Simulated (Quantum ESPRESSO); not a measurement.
# LiTaO3 under changes of volume

One of the cells (10.569 Å³/atom); the others are scaled copies at fixed shape and fractional positions:

```
Ta O Li
1.0
     2.57700    1.48783    4.59433
    -2.57700    1.48783    4.59433
     0.00000   -2.97566    4.59433
Ta O Li
2 6 2
Direct
  0.49910 0.49910 0.49910
  0.99910 0.99910 0.99910
  0.13630 0.77357 0.38073
  0.77357 0.38073 0.13630
  0.38073 0.13630 0.77357
  0.88073 0.27357 0.63630
  0.63630 0.88073 0.27357
  0.27357 0.63630 0.88073
  0.21920 0.21920 0.21920
  0.71920 0.71920 0.71920
```

| Quantity | Value |
| --- | --- |
| Program | Quantum ESPRESSO 7.5 |
| Functional | PBEsol |
| Potentials or basis | GBRV 1.5 PBEsol |
| Cutoff | 762 eV |
| Density cutoff | 6095 eV |
| k mesh | 6 × 6 × 6 |
| Occupations | fermi-dirac, width 0.05 eV |
| Spin | no spin polarisation |

```csv
volume (Å³/atom),energy over the lowest point (meV/atom),pressure (GPa),gap on the mesh (eV)
9.935,32.24,16.7,4.11
10.146,14.08,10.6,4.02
10.358,3.59,5.1,3.93
10.569,0.00,0.1,3.84
10.781,?,?,?
10.992,10.76,-8.3,3.68
11.203,23.92,-11.9,3.59
```

**Question.** What does the run at 10.781 Å³/atom give?

**Answer.** Energy over the lowest point 2.60 meV/atom; pressure -4.3 GPa; gap on the mesh 3.76 eV.

Worked out: A Birch-Murnaghan fit of order 3 (a polynomial in V^(-2/3)) to the other rows has its minimum at 10.58 Å³/atom with B0 = V·E''(V) = 233 GPa and B' = 4.4 at fixed shape and positions, which overstates the stiffness. It gives 2.61 meV/atom at 10.781 Å³/atom, against the run's 2.60, and -dE/dV = -4.2 GPa, against -4.3. A straight line through the other rows of the gap, of slope -4.3 eV per unit of ln V, gives 3.76 eV, against the run's 3.76.

Energies are extrapolated to zero smearing.

Caveats: spin-orbit coupling is left out, which moves the levels of the heavy elements.

A mesh can miss the band edges.

Cost: 7 timed runs behind this (PBEsol single point; inputs of 10 atoms) took 40 to 49 s of wall time each (median 42 s), on 2 MPI ranks of AMD EPYC 9R45 (Zen 5). Launch command: `OMP_NUM_THREADS=1 mpirun -n 2 pw.x -nk 2 -in pw.in > pw.out`. The hosts were shared with other jobs, which can slow a run.
